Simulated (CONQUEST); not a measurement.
Crystal: BAs.

```
As B
1.0
     3.37785    0.00000    0.00000
     0.00000    3.37785    0.00000
     0.00000    0.00000    4.77700
As B
2 2
Cartesian
  0.0000 1.6889 1.1943
  1.6889 0.0000 3.5827
  0.0000 0.0000 0.0000
  1.6889 1.6889 2.3885
```

- Program: CONQUEST 1.3
- Task: single point
- Functional: PBE
- Potentials or basis: PseudoDojo NC PBE, DZ, grid cutoff 120 Ha
- k mesh: 8 × 8 × 6
- Occupations: fermi-dirac, width 0.05 eV
- Spin: no spin polarisation

On this cell: pressure 7.4 GPa; largest force zero by symmetry; band gap on the k mesh 1.61 eV.

The same run follows on a disturbed copy (atoms moved at random, drawn with an rms of 0.05 Å):

```xyz
4
Lattice="3.3778 0.0000 0.0000 0.0000 3.3778 0.0000 0.0000 0.0000 4.7770" Properties=species:S:1:pos:R:3 pbc="T T T"
As    1.6258    0.0001    3.5809
As    3.3147    1.6890    1.1924
B     1.6067    1.7321    2.3432
B     3.2956    0.0432    4.7317
```

Task: What does the disturbed cell give?

Result: The energy moves by +17.1 meV/atom; pressure 7.9 GPa; largest force 1.023 eV/Å; band gap on the k mesh 1.05 eV.

Forces on the atoms (eV/Å):
```
As  -0.397  0.637 -0.695
As  -0.397  0.637 -0.695
B    0.365 -0.637  0.696
B    0.365 -0.637  0.696
```

The forces don't sum to zero, so they hold noise of the program's grid.

Caveats: the atomic basis is small; the basis of atomic orbitals isn't converged, which shifts pressures, moduli and gaps; the run breaks the cell's symmetry a little (some runs).

A k mesh can miss the band edges.

Of two timed runs behind this (PBE single point), the shorter needed 45 s of wall time and the longer 53 s, on one thread of Intel Xeon Platinum 8375C (Ice Lake). Launch command: `Conquest`. The hosts were shared with other jobs.
